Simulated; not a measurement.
# Energy landscape near a SrTl structure

Theory: DFT PBE, scalar-relativistic, plane waves, PAW.

Plane waves to 420 eV, a k mesh through Γ of 10×10×10 on the computed 2-atom cell and Gaussian smearing (0.10 eV); no spin polarisation.

Reference cell:

```xyz
2
Lattice="4.0320 0.0000 0.0000 0.0000 4.0320 0.0000 0.0000 0.0000 4.0320" Properties=species:S:1:pos:R:3 pbc="T T T"
Sr    0.0000    0.0000    0.0000
Tl    2.0160    2.0160    2.0160
```

Each variant moves atoms of this cell by the vectors given, if any (Å), and then applies a symmetric strain (tensor components, Cartesian axes). The reference cell isn't relaxed at this level. Energies are per atom at zero smearing, counted from the lowest variant. Pressure is positive in compression.

1. no strain; moves: Sr1 (0.000, 0.090, 0.000)
2. strain (xx yy zz yz xz xy, %) 0.95 1.18 2.57 -0.10 -0.42 -0.43; moves: Sr1 (0.118, -0.220, -0.009); Tl2 (-0.118, 0.220, 0.009)
3. strain (xx yy zz yz xz xy, %) 0.74 0.74 0.74 0.00 0.00 0.00
4. no strain; moves: Sr1 (0.000, 0.375, 0.000)
5. strain (xx yy zz yz xz xy, %) 3.54 3.54 3.54 0.00 0.00 0.00
6. strain (xx yy zz yz xz xy, %) -2.48 -2.48 -2.48 0.00 0.00 0.00

| variant | ΔE (meV/atom) | P (GPa) | largest force (eV/Å) | gap on mesh (eV) | space group |
| --- | --- | --- | --- | --- | --- |
| 1 | 10.3 | 1.82 | 0.17 | 0 | P4mm |
| 2 | 109.9 | 1.91 | 0.99 | 0 | P1 |
| 3 | 0.0 | 1.07 | 0.00 | 0 | Pm-3m |
| 4 | ? | ? | ? | ? | ? |
| 5 | 1.0 | -1.00 | 0.00 | 0 | Pm-3m |
| 6 | ? | ? | ? | ? | ? |

Give the withheld rows.

```tsv
variant	ΔE (meV/atom)	P (GPa)	largest force (eV/Å)	gap on mesh (eV)	space group
4	74.9	2.75	0.74	0	P4mm
6	53.1	4.73	0.00	0	Pm-3m
```

Spin-orbit coupling is left out, which matters for the bands of heavy elements.

Timing: 6 timed runs behind this (PBE single point; inputs of 2 atoms) needed 1.6 to 28 s of wall time each (median 4.3 s), on one thread (processor not recorded). The program was a development build.
